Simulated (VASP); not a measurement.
# MgTe: convergence, GW0 in imaginary time, energies updated in G on PBE

MgTe, F-43m (no. 216), 2 atoms in the cell. PBE, GW; PAW potentials Te_GW, Mg_GW (PBE set). VASP 6.6.1.

Wanted: quasiparticle gap at the zone centre within 0.1 eV; correction of the gap between the band edges on the mesh within 0.1 eV.

GW scheme: evGW0 low-scaling; Iterations: 4; Orbital cutoff (eV): 300.

Correction of the gap between the band edges on the mesh: the quasiparticle gap less the starting one, each between the band edges on the mesh, wherever they lie.

POSCAR:
```
MgTe
1.0
    0.0000000000      3.2319988239      3.2319988239
    3.2319988239      0.0000000000      3.2319988239
    3.2319988239      3.2319988239      0.0000000000
Te Mg
1 1
Direct
    0.2500000000      0.2500000000      0.2500000000
    0.0000000000      0.0000000000      0.0000000000
```

The series start from Grid for exchange (PRECFOCK): Normal; Frequency points: 12; Response cutoff (eV): 130; Band count (at most all that the basis holds): filled + 1.5 x plane waves under ENCUTGW; k mesh: 2 2 2; Groups of time points: set by MAXMEM. Each series keeps the choices made before it, and each single choice may use up half of a tolerance. Times cover all steps of a run.

## Grid for exchange (PRECFOCK)

| Grid for exchange (PRECFOCK) | Quasiparticle gap at the zone centre (eV) | Correction of the gap between the band edges on the mesh (eV) |
|---|---|---|
| Normal | 3.74 | 1.31 |
| Fast | 3.74 | 1.31 |
| Low | 3.74 | 1.31 |

Chosen: Fast; it ran faster than the first row here, though the host's load varied.

## Frequency points

| Frequency points | Quasiparticle gap at the zone centre (eV) | Correction of the gap between the band edges on the mesh (eV) |
|---|---|---|
| 4 | 4.34 | 1.88 |
| 6 | 3.44 | 0.99 |
| 8 | 3.78 | 1.35 |
| 12 | 3.74 | 1.31 |
| 16 | 3.74 | 1.31 |
| 20 (reference) | 3.74 | 1.31 |

Chosen: 8, the loosest value from which every tighter one stays within half of the tolerance.

## Response cutoff (eV)

| Response cutoff (eV) | Quasiparticle gap at the zone centre (eV) | Correction of the gap between the band edges on the mesh (eV) | Time (s) |
|---|---|---|---|
| 50 | 3.35 | 0.83 | 37 |
| 75 | 3.57 | 1.07 | 41 |
| 100 | 3.69 | 1.22 | 42 |
| 130 | 3.78 | 1.35 | 48 |
| 160 (reference) | 3.83 | 1.42 | 50 |

Chosen: 160; the next looser run is off by more than half of the tolerance, so convergence isn't shown beyond this value.

## Band count (at most all that the basis holds)

| Band count (at most all that the basis holds) | Quasiparticle gap at the zone centre (eV) | Correction of the gap between the band edges on the mesh (eV) | Time (s) |
|---|---|---|---|
| filled + 0.15 x plane waves under ENCUTGW | 3.53 | 1.00 | 40 |
| filled + 0.3 x plane waves under ENCUTGW | 3.62 | 1.14 | 41 |
| filled + 0.6 x plane waves under ENCUTGW | 3.70 | 1.28 | 44 |
| filled + 1.0 x plane waves under ENCUTGW | 3.78 | 1.37 | 46 |
| filled + 1.5 x plane waves under ENCUTGW | 3.83 | 1.42 | 50 |
| filled + 2.0 x plane waves under ENCUTGW (reference) | 3.86 | 1.45 | 60 |

Chosen: filled + 1.5 x plane waves under ENCUTGW.

## k mesh

| k mesh | Quasiparticle gap at the zone centre (eV) | Correction of the gap between the band edges on the mesh (eV) |
|---|---|---|
| 2 2 2 | 3.83 | 1.42 |
| 3 3 3 | 3.94 | 1.54 |
| 4 4 4 (reference) | 3.96 | 1.56 |

Chosen: 3 3 3.

## Groups of time points

| Groups of time points | Quasiparticle gap at the zone centre (eV) | Correction of the gap between the band edges on the mesh (eV) | Time (s) |
|---|---|---|---|
| set by MAXMEM | 3.94 | 1.54 | 270 |
| 2 | 3.94 | 1.54 | 233 |
| 4 | 3.94 | 1.54 | 254 |

Chosen: set by MAXMEM; no other choice that stays within half of the tolerance saves 30 % of the time.

Also changed on the way: bands in all (NBANDS): 468.

A joint check of all choices isn't shown.

## The input

INCAR.step1:
```
  PREC = Accurate
  ENCUT = 300
  ISMEAR = 0
  SIGMA = 0.05
  LASPH = True
  LREAL = False
  GGA = PE
  ALGO = Normal
  EDIFF = 1E-8
  NELM = 150
  LWAVE = True
  LCHARG = False
```

INCAR.step2, as INCAR.step1 but for:
```
- ALGO = Normal
- NELM = 150
+ ALGO = Exact
+ NELM = 1
+ ISTART = 1
+ NBANDS = 468
+ LOPTICS = True
```

INCAR.step3:
```
  PREC = Accurate
  ENCUT = 300
  ISMEAR = 0
  SIGMA = 0.05
  LASPH = True
  LREAL = False
  GGA = PE
  ALGO = EVGW0R
  NBANDS = 468
  NBANDSGW = 8
  ENCUTGW = 160
  NOMEGA = 8
  PRECFOCK = Fast
  ISTART = 1
  LWAVE = False
  LCHARG = False
  NELMGW = 4
  MAXMEM = 1800
  LFOCKSTD = True
```

KPOINTS:
```
Automatic mesh
0
Gamma
  3 3 3
  0 0 0
```

Commands (each step's output is kept before the next begins):
```
cat potpaw_PBE.64/Te_GW/POTCAR potpaw_PBE.64/Mg_GW/POTCAR > POTCAR
cp INCAR.step1 INCAR
mpirun -np 4 vasp_std > vasp.out
cp INCAR.step2 INCAR
mpirun -np 4 vasp_std > vasp.out
cp INCAR.step3 INCAR
mpirun -np 4 vasp_std > vasp.out
```

Limits: spin-orbit coupling is left out, which can change the gap by several tenths of an eV or more with Te; odd meshes miss points of the zone boundary, so the band edges on them can be other ones than on even meshes.

The chosen input took VASP 6.6.1 270 s on 4 cores (Intel Xeon 6975P-C (Granite Rapids)), a shared host.

## An input that fails: NBANDS above the file's

It runs to its end, but against the unchanged starting input it is off by 4.43 eV in the quasiparticle gap at the zone centre, 4.44 eV in the correction of the gap between the band edges on the mesh.

Changes against the starting input:
```
(step 3)
- NBANDS = 344
+ NBANDS = 516
```
